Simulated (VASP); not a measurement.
# AlAs, band structure: which settings are enough?

AlAs, F-43m (no. 216), 2 atoms in the cell. PBE; PAW potentials As, Al (PBE set). VASP 6.6.1.

Wanted: band energies at the path's corners within 0.1 eV; smallest gap over path and mesh within 0.05 eV.

What the run is for: bands; Route: fixed density (ICHARG 11).

Caution: the series after EDIFF ran at its loose choice, so their scatter is partly unfinished convergence.

Band energies at the path's corners: the two highest filled and two next bands alone, counted from the valence top.

POSCAR:
```
AlAs
1.0
    0.0000000000      2.8304000000      2.8304000000
    2.8304000000      0.0000000000      2.8304000000
    2.8304000000      2.8304000000      0.0000000000
As Al
1 1
Direct
    0.7500000000      0.7500000000      0.7500000000
    0.0000000000      0.0000000000      0.0000000000
```

The series start from Plane-wave cutoff (eV): 280; k-point mesh: 6 × 6 × 6; Electronic threshold (eV): 1e-6; Precision mode (PREC): Accurate; Bands in all (NBANDS): 16; Aspherical gradient terms in the spheres (LASPH): yes. Each series keeps the choices made before it, and each single choice may use up half of a tolerance. Times cover all steps of a run.

## Plane-wave cutoff (eV)

| Plane-wave cutoff (eV) | Band energies at the path's corners, largest deviation (eV) | Smallest gap over path and mesh (eV) | Time (s) |
|---|---|---|---|
| 190 | 0.02 | 1.425 | 9.5 |
| 240 | 0.00 | 1.430 | 12 |
| 280 | 0.00 | 1.431 | 17 |
| 310 | 0.00 | 1.430 | 12 |
| 380 | 0.00 | 1.431 | 26 |
| 480 (reference) | 0.00 | 1.431 | 40 |

Chosen: 190, the loosest value from which every tighter one stays within half of the tolerance.

## k-point mesh

| k-point mesh | Band energies at the path's corners, largest deviation (eV) | Smallest gap over path and mesh (eV) | Time (s) |
|---|---|---|---|
| 2 × 2 × 2 | 0.22 | 1.255 | 8.3 |
| 3 × 3 × 3 | 0.08 | 1.364 | 8.5 |
| 4 × 4 × 4 | 0.03 | 1.404 | 8.8 |
| 5 × 5 × 5 | 0.01 | 1.419 | 8.7 |
| 6 × 6 × 6 | 0.00 | 1.425 | 9.5 |
| 7 × 7 × 7 | 0.00 | 1.427 | 9.9 |
| 9 × 9 × 9 (reference) | 0.00 | 1.429 | 11 |

Chosen: 4 × 4 × 4.

## Electronic threshold (eV)

| Electronic threshold (eV) | Band energies at the path's corners, largest deviation (eV) | Smallest gap over path and mesh (eV) | Time (s) |
|---|---|---|---|
| 0.001 | 0.00 | 1.393 | 4.9 |
| 0.0001 | 0.00 | 1.403 | 5.5 |
| 1e-5 | 0.00 | 1.404 | 6.0 |
| 1e-6 | 0.00 | 1.404 | 5.7 |
| 1e-7 (reference) | 0.00 | 1.404 | 6.0 |

Chosen: 0.001.

## Precision mode (PREC)

| Precision mode (PREC) | Band energies at the path's corners, largest deviation (eV) | Smallest gap over path and mesh (eV) | Time (s) |
|---|---|---|---|
| SingleN | 0.00 | 1.394 | 3.7 |
| Normal | 0.00 | 1.393 | 3.1 |
| Accurate (reference) | 0.00 | 1.393 | 4.9 |

Chosen: SingleN.

## Bands in all (NBANDS)

| Bands in all (NBANDS) | Band energies at the path's corners, largest deviation (eV) | Smallest gap over path and mesh (eV) | Time (s) |
|---|---|---|---|
| 6 | 0.01 | 1.393 | 2.5 |
| 7 | 0.00 | 1.393 | 2.4 |
| 8 | 0.00 | 1.393 | 2.5 |
| 10 | 0.00 | 1.393 | 2.6 |
| 16 | 0.00 | 1.394 | 3.7 |
| 26 (reference) | 0.00 | 1.395 | 3.7 |

Chosen: 6.

## Aspherical gradient terms in the spheres (LASPH)

| Aspherical gradient terms in the spheres (LASPH) | Band energies at the path's corners, largest deviation (eV) | Smallest gap over path and mesh (eV) | Time (s) |
|---|---|---|---|
| yes | 0.00 | 1.393 | 2.5 |
| no | 0.00 | 1.393 | 1.5 |

Chosen: yes; no would be accurate enough too and is faster here.

## All choices together

| Input | Band energies at the path's corners, largest deviation (eV) | Smallest gap over path and mesh (eV) | Time (s) |
|---|---|---|---|
| the program's defaults (naive) | 0.03 | 1.409 | 6.4 |
| chosen settings | 0.04 | 1.393 | 2.5 |
| reference settings throughout | 0.00 | 1.435 | 141 |

The tolerance is met.

## The input

INCAR.step1:
```
SYSTEM = AlAs
GGA = PE
ISMEAR = 0
SIGMA = 0.03
LWAVE = .FALSE.
LCHARG = .TRUE.
NBANDS = 6
PREC = SingleN
LASPH = .TRUE.
LREAL = .FALSE.
ALGO = Normal
EDIFF = 0.001
NELM = 120
GGA_COMPAT = .FALSE.
ENCUT = 190
EFERMI = MIDGAP
```

INCAR.step2, as INCAR.step1 but for:
```
- LCHARG = .TRUE.
+ LCHARG = .FALSE.
+ ICHARG = 11
```

KPOINTS.step1:
```
Automatic mesh
0
Gamma
  4 4 4
  0 0 0
```

KPOINTS.step2:
```
path GXWKGLUWLK,UX
5
line-mode
reciprocal
 0.0000000000  0.0000000000  0.0000000000  G
 0.5000000000  0.0000000000  0.5000000000  X

 0.5000000000  0.0000000000  0.5000000000  X
 0.5000000000  0.2500000000  0.7500000000  W

 0.5000000000  0.2500000000  0.7500000000  W
 0.3750000000  0.3750000000  0.7500000000  K

 0.3750000000  0.3750000000  0.7500000000  K
 0.0000000000  0.0000000000  0.0000000000  G

 0.0000000000  0.0000000000  0.0000000000  G
 0.5000000000  0.5000000000  0.5000000000  L

 0.5000000000  0.5000000000  0.5000000000  L
 0.6250000000  0.2500000000  0.6250000000  U

 0.6250000000  0.2500000000  0.6250000000  U
 0.5000000000  0.2500000000  0.7500000000  W

 0.5000000000  0.2500000000  0.7500000000  W
 0.5000000000  0.5000000000  0.5000000000  L

 0.5000000000  0.5000000000  0.5000000000  L
 0.3750000000  0.3750000000  0.7500000000  K

 0.6250000000  0.2500000000  0.6250000000  U
 0.5000000000  0.0000000000  0.5000000000  X
```

Commands (each step's output is kept before the next begins):
```
cat potpaw_PBE.64/As/POTCAR potpaw_PBE.64/Al/POTCAR > POTCAR
cp INCAR.step1 INCAR
cp KPOINTS.step1 KPOINTS
mpirun -np 1 vasp_std > vasp.out
cp INCAR.step2 INCAR
cp KPOINTS.step2 KPOINTS
mpirun -np 1 vasp_std > vasp.out
```

The naive input happens to agree within the tolerance here, in 6.4 s.

Limits: PBE gaps are mostly well below measured ones; 5 points a segment give these numbers, but are too few to draw the bands.

The chosen input took VASP 6.6.1 2.5 s on 1 core (Intel Xeon Platinum 8488C (Sapphire Rapids)), a shared host.

## An input that fails: damping step far too long

The electronic loop stops at its limit of 84 steps.

Changes against the starting input:
```
- ALGO = Normal
- NELM = 120
+ ALGO = Damped
+ NELM = 84
+ TIME = 4.0
```
